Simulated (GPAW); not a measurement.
# GaAs (P6_3mc) in GPAW: single point with TB-mBJ

Aim: the single point of GaAs with TB-mBJ.

Program: GPAW 26.7.0. These are calculated values, not measurements. Logs are shortened: lines on timing, memory, paths and dates and some standing lists are left out, and cuts for length are marked. The log counts tension as positive stress, the text compression.

## Step 1: The crystal as given

The structure is hexagonal, space group P6_3mc (No. 186). The conventional cell has a = 3.994 Å, b = 3.994 Å, c = 6.586 Å, α = 90.00°, β = 90.00°, γ = 120.00°. As (site symmetry 3m) is surrounded by 4 Ga at 2.45 to 2.46 Å. Around Ga (site symmetry 3m) lie 4 As at 2.45 to 2.46 Å.

Measurements of this composition are mostly on another form, of space group No. 216.

## Step 2: Single point, TB-mBJ

run.py

```python
from ase import Atoms
from ase.dft.bandgap import bandgap
from ase.io import write
from gpaw import GPAW, PW

atoms = Atoms(['As', 'As', 'Ga', 'Ga'],
              cell=[[3.9935904432, 0.0, 0.0],
                    [-1.9967952216, 3.4585507761, 0.0],
                    [0.0, 0.0, 6.58610919]],
              scaled_positions=[[0.6666666667, 0.3333333333, 0.8740159],
                                [0.3333333333, 0.6666666667, 0.3740159],
                                [0.6666666667, 0.3333333333, 0.4999841],
                                [0.3333333333, 0.6666666667, 0.9999841]],
              pbc=True)

calc = GPAW(mode=PW(600),
            xc='TB09',
            kpts={'size': (6, 6, 4), 'gamma': True},
            occupations={'name': 'fermi-dirac', 'width': 0.05},
            nbands=18,
            convergence={'density': 1e-05, 'energy': 1e-05},
            eigensolver='cg',
            maxiter=150,
            txt='gpaw.txt')
atoms.calc = calc
energy = atoms.get_potential_energy()
calc.write('gs.gpw')
write('result.traj', atoms)
print('Fermi level:', round(calc.get_fermi_level(), 4), 'eV')
print(f'Gap: {bandgap(calc)[0]:.4f} eV, direct: {bandgap(calc, direct=True)[0]:.4f} eV')
```

Potentials or basis: GPAW PAW data sets for LDA (gpaw-data 1.2.1), pw.

The run is started by

```console
> OMP_NUM_THREADS=1 python run.py
```

gpaw.txt:

```text
___ ___ ___ _ _ _
 |   |   |_  | | | |
 | | | | | . | | | |
 |__ |  _|___|_____|  26.7.0
 |___|_|

Input parameters:
  convergence: {density: 1e-05,
                energy: 1e-05}
  eigensolver: cg
  kpts: {gamma: True,
         size: (6, 6, 4)}
  maxiter: 150
  mode: {ecut: 600.0,
         name: pw}
  nbands: 18
  occupations: {name: fermi-dirac,
                width: 0.05}
  xc: TB09

System changes: positions, numbers, cell, pbc, initial_charges, initial_magmoms

Initialize ...

species:
  As:
    name:    Arsenic
    Z:       33.0
    valence: 5
    core:    28
    charge:  0.0  # [|e|]
    compensation charges:
      type: gauss
      rc: 0.33  # [Å]
      lmax: 2
    cutoffs:
      filter: 1.87  # [Å]
      core: 2.96  # [Å]
    projectors
    | kind |    occ | energy [eV] | rcut [Å] |
    |------|--------|-------------|----------|
    |   4s |  2.000 |     -14.691 |    1.058 |
    |   4p |  3.000 |      -5.342 |    1.058 |
    |    s |        |      12.520 |    1.058 |
    |    p |        |      21.869 |    1.058 |
    |    d |        |       0.000 |    1.058 |

    Using partial waves for As as LCAO basis

  Ga:
    name:    Gallium
    Z:       31.0
    valence: 3
    core:    28
    charge:  0.0  # [|e|]
    compensation charges:
      type: gauss
      rc: 0.37  # [Å]
      lmax: 2
    cutoffs:
      filter: 2.06  # [Å]
      core: 4.17  # [Å]
    projectors
    | kind |    occ | energy [eV] | rcut [Å] |
    |------|--------|-------------|----------|
    |   4s |  2.000 |      -9.167 |    1.164 |
    |   4p |  1.000 |      -2.734 |    1.164 |
    |    s |        |      18.045 |    1.164 |
    |    p |        |      24.478 |    1.164 |
    |    d |        |       0.000 |    1.164 |

    Using partial waves for Ga as LCAO basis

Reference energy: -228455.927853  # eV

Spin-paired calculation

Convergence criteria:
 Maximum [total energy] change in last 3 cyles: 1e-05 eV / valence electron
 Maximum integral of absolute [dens]ity change: 1e-05 electrons / valence electron
 Maximum integral of absolute [eigenst]ate change: 4e-08 eV^2 / valence electron
 Maximum number of scf [iter]ations: 150
 (Square brackets indicate name in SCF output, whereas a 'c' in
 the SCF output indicates the quantity has converged.)

Symmetries present (total): 6

  ( 1  1  0)  ( 1  0  0)  ( 0  1  0)  ( 0 -1  0)  (-1  0  0)  (-1 -1  0)
  ( 0 -1  0)  ( 0  1  0)  (-1 -1  0)  (-1  0  0)  ( 1  1  0)  ( 1  0  0)
  ( 0  0  1)  ( 0  0  1)  ( 0  0  1)  ( 0  0  1)  ( 0  0  1)  ( 0  0  1)

144 k-points: 6 x 6 x 4 Monkhorst-Pack grid + [1/12,1/12,1/8]
24 k-points in the irreducible part of the Brillouin zone
       k-points in crystal coordinates                weights
   0:     0.00000000    0.00000000    0.00000000          1/144
   1:     0.00000000    0.00000000    0.25000000          2/144
   2:     0.00000000    0.00000000    0.50000000          1/144
   3:     0.16666667    0.00000000   -0.25000000          6/144
   4:     0.16666667    0.00000000    0.00000000          6/144
   5:     0.16666667    0.00000000    0.25000000          6/144
   6:     0.16666667    0.00000000    0.50000000          6/144
   7:     0.33333333   -0.16666667    0.00000000          6/144
   8:     0.33333333   -0.16666667    0.25000000         12/144
   9:     0.33333333   -0.16666667    0.50000000          6/144
          ...
  23:     0.50000000    0.50000000    0.50000000          3/144

Wave functions: Plane wave expansion
  Cutoff energy: 600.000 eV
  Number of coefficients (min, max): 2978, 3054
  Pulay-stress correction: 0.000000 eV/Ang^3 (de/decut=0.000000)
  Using FFTW library
  ScaLapack parameters: grid=1x1, blocksize=None
  Wavefunction extrapolation:
    Improved wavefunction reuse through dual PAW basis

Occupation numbers: Fermi-Dirac:
  width: 0.0500  # eV

Eigensolver
   CG(niter=4, rtol=3.0e-01)

Densities:
  Coarse grid: 24*24*40 grid
  Fine grid: 48*48*80 grid
  Total Charge: 0.000000

Density mixing:
  Method: separate
  Backend: msr1
  Linear mixing parameter: 0.05
  old densities: 10
  Width of damping distribution: 1.1
  Damping of long wavelength oscillations: 20

Hamiltonian:
  XC and Coulomb potentials evaluated on a 48*48*80 grid
  Using the TB09 Exchange-Correlation functional
  External potential:
    NoExternalPotential

XC parameters: TB09 with 2 nearest neighbor stencil

Number of atoms: 4
Number of atomic orbitals: 16
Number of bands in calculation: 18
Number of valence electrons: 16
Bands to converge: occupied

... initialized

Initializing position-dependent things.

Density initialized from atomic densities
Creating initial wave functions:
  16 bands from LCAO basis set
  2 bands from random numbers

        Ga
            As

            Ga
        As

Atomic positions and initial magnetic moments

Positions:
   0 As     1.996795    1.152850    5.756364    ( 0.0000,  0.0000,  0.0000)
   1 As    -0.000000    2.305701    2.463310    ( 0.0000,  0.0000,  0.0000)
   2 Ga     1.996795    1.152850    3.292950    ( 0.0000,  0.0000,  0.0000)
   3 Ga    -0.000000    2.305701    6.586004    ( 0.0000,  0.0000,  0.0000)

Unit cell:
           periodic     x           y           z      points  spacing
  1. axis:    yes    3.993590    0.000000    0.000000    24     0.1441
  2. axis:    yes   -1.996795    3.458551    0.000000    24     0.1441
  3. axis:    yes    0.000000    0.000000    6.586109    40     0.1647

  Lengths:   3.993590   3.993590   6.586109
  Angles:   90.000000  90.000000 120.000000

Effective grid spacing dv^(1/3) = 0.1581

iter:   1  8328.172463
iter:   2  8328.185807   +0.55  -0.76
iter:   3  8330.970542   -0.31  -0.79
iter:   4  8336.321664   -0.60  -0.92
iter:   5  8341.084423   -0.58  -1.18
iter:   6  8342.063906   -1.03  -1.26
iter:   7  8340.354445   -1.61  -1.31
iter:   8  8340.197390   -2.34  -1.40
iter:   9  8339.123606   -2.30  -1.41
iter:  10  8338.429571   -1.94  -1.48
iter:  11  8337.645425   -2.01  -1.57
iter:  12  8335.680548   -1.57  -1.73
iter:  13  8336.198980   -1.71  -2.25
iter:  14  8336.210264   -2.63  -2.17
iter:  15  8336.272938   -2.85  -2.59
iter:  16  8336.258473   -3.64  -2.80
iter:  17  8336.264489   -4.56  -3.18
iter:  18  8336.286533   -5.17  -3.49
iter:  19  8336.257353   -5.11  -3.51
iter:  20  8336.267453   -5.83  -3.62
iter:  21  8336.264631   -6.56  -4.15
iter:  22  8336.266522   -7.04  -4.57
iter:  23  8336.266031   -7.66c -4.81
iter:  24  8336.266286   -8.23c -5.12c
iter:  25  8336.266441   -8.80c -5.49c
iter:  26  8336.266608   -8.95c -5.76c
iter:  27  8336.266611   -8.91c -5.83c
iter:  28  8336.266615c  -8.92c -6.21c

Converged after 28 iterations.

Dipole moment: (-0.000000, 0.000000, 3.621318) |e|*Ang

Energy contributions relative to reference atoms: (reference = -228455.927853)

Kinetic:         +9.096378
Potential:       -4.693551
External:        +0.000000
XC:            +8331.782340
Entropy (-ST):   -0.000000
Local:           +0.081448
SIC:             +0.000000
--------------------------
Free energy:   +8336.266615
Extrapolated:  +8336.266615

Showing only first 2 kpts
 Kpt  Band  Eigenvalues  Occupancy
  0     6      4.98053    2.00000
  0     7      4.98053    2.00000
  0     8      6.52129    0.00000
  0     9      6.59828    0.00000

  1     6      4.76453    2.00000
  1     7      4.76453    2.00000
  1     8      6.71710    0.00000
  1     9      7.61535    0.00000

Fermi level: 5.76385

Gap: 1.541 eV
Transition (v -> c):
  (s=0, k=0, n=7, [0.00, 0.00, 0.00]) -> (s=0, k=0, n=8, [0.00, 0.00, 0.00])
No difference between direct/indirect transitions
Writing to gs.gpw (mode='')
```

Run time: 64 s. Hardware: 1 thread of Arm Neoverse V2, shared host; peak memory 0.27 GiB.

What came out:

| Quantity | Value |
| --- | --- |
| Band gap on the k mesh | 1.54 eV, direct |

Caveat: a model potential gives levels but no total energy. A k mesh can miss the band edges.
